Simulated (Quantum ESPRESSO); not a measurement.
# TiAu under changes of volume

One of the cells (16.869 Å³/atom); the others are scaled copies at fixed shape and fractional positions:

```
CELL_PARAMETERS angstrom
4.61507 0.00000 0.00000
0.00000 2.95519 0.00000
0.00000 0.00000 4.94751
ATOMIC_POSITIONS crystal
Au 0.75000 0.50000 0.67589
Au 0.25000 0.50000 0.32411
Ti 0.75000 0.00000 0.17981
Ti 0.25000 0.00000 0.82019
```

The cell is a database's computed one.

| Property | Result |
| --- | --- |
| Program | Quantum ESPRESSO 7.5 |
| Functional | PBEsol |
| Potentials or basis | GBRV 1.5 PBEsol |
| Cutoff | 612 eV |
| Density cutoff | 4898 eV |
| k mesh | 6 × 9 × 6 |
| Occupations | fermi-dirac, width 0.05 eV |
| Spin | no spin polarisation |

```tsv
volume (Å³/atom)	energy over the lowest point (meV/atom)	pressure (GPa)
15.857	?	?
16.194	0.00	0.0
16.532	3.57	-3.3
16.869	13.60	-6.2
17.206	29.37	-8.7
17.544	50.21	-11.0
17.881	75.52	-13.0
```

Q: What does the run at 15.857 Å³/atom give?

A: Energy over the lowest point 3.74 meV/atom; pressure 3.7 GPa.

Worked out: A Birch-Murnaghan fit of order 3 (a polynomial in V^(-2/3)) to the other rows has its minimum at 16.19 Å³/atom, just outside them, with B0 = V·E''(V) = 167 GPa and B' = 4.9 at fixed shape and positions, which overstates the stiffness. It gives 3.74 meV/atom at 15.857 Å³/atom, against the run's 3.74, and -dE/dV = 3.7 GPa, against 3.7.

Energies are extrapolated to zero smearing.

Run times: 7 timed runs behind this (PBEsol single point; inputs of 4 atoms) needed 64 to 81 s of wall time each (median 72 s), on 2 MPI ranks of Arm Neoverse V2. Launch command: `OMP_NUM_THREADS=1 mpirun -n 2 pw.x -nk 2 -in pw.in > pw.out`. The hosts were shared, so the times are rough.
